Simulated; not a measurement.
**BiBPbS4: 33S NMR of the central transition**

Cell: a Materials Project structure (computed, not necessarily an observed phase), taken as it stands.

Space group P2_1 (No. 4); a = 6.1383, b = 6.3223, c = 9.4067 Å, β = 107.66°.

| site | Wyckoff | site symmetry | x | y | z |
| --- | --- | --- | --- | --- | --- |
| B | 2a | 1 | 0.1591 | 0.2498 | 0.1961 |
| Bi | 2a | 1 | 0.6849 | 0.2504 | 0.8500 |
| Pb | 2a | 1 | 0.7335 | 0.3096 | 0.4443 |
| S7 | 2a | 1 | 0.3940 | 0.2432 | 0.5825 |
| S9 | 2a | 1 | 0.0118 | 0.4925 | 0.2107 |
| S11 | 2a | 1 | 0.9857 | 0.5068 | 0.7857 |
| S13 | 2a | 1 | 0.4298 | 0.2485 | 0.1534 |

One atom of each set is listed.

All values are calculated (DFT, PBE, plane waves and PAW, scalar-relativistic, 420 eV cutoff, Γ-centred 5×5×3 k-points, Fermi–Dirac smearing 0.02 eV), not measured.

33S has I = 3/2 and Q = -69.40 mb (Pyykkö 2018); at 23.5 T its Larmor frequency is ν₀ = 76.9 MHz. Only the quadrupole interaction is simulated: positions count from each site's isotropic chemical shift, and shift anisotropy, dipolar and J coupling are left out.

(1) What does the 33S spectrum (static powder) show for each site?

## Answers

(1) 

| site | first shell | C_Q (MHz) | η | P_Q (MHz) | δ_QIS (ppm) | breadth (kHz) |
| --- | --- | --- | --- | --- | --- | --- |
| S7 | 1 Bi at 2.61 Å, 2 Pb at 2.80–2.84 Å | -12.9 | 0.71 | 14.0 | -828 | 467 |
| S9 | 1 B at 1.81 Å; also 1 Bi at 2.66 Å | -11.0 | 0.90 | 12.4 | -655 | 377 |
| S11 | 1 B at 1.81 Å; also 1 Bi at 2.66 Å | -11.6 | 0.66 | 12.4 | -650 | 363 |
| S13 | 1 B at 1.82 Å; also 1 Pb at 2.83 Å, 2 Bi at 3.23–3.25 Å | 10.2 | 0.75 | 11.1 | -522 | 296 |

δ_QIS = −(ν_Q²/30ν₀²)[I(I+1) − 3/4](1 + η²/3) × 10⁶ ppm with ν_Q = 3|C_Q|/[2I(2I−1)]; it falls as 1/B₀² in ppm, and the breadth as 1/B₀ in kHz.

At S7 V_zz points along its shortest bond, to Bi (within 8°).

Without spin–orbit coupling the gradients at and beside Bi and Pb can be off by some per cent, at some sites by more.

Cost: the run behind this (14 atoms in its input) took 85 s of wall time on one thread of Arm Neoverse V2. The command was `dft run input.yaml --threads 1 --pin off --max-ram 2560MiB --backend cpu --events-out ev --progress --plain --runs-dir out`. The host was shared, so the time is rough. The program was a development build.
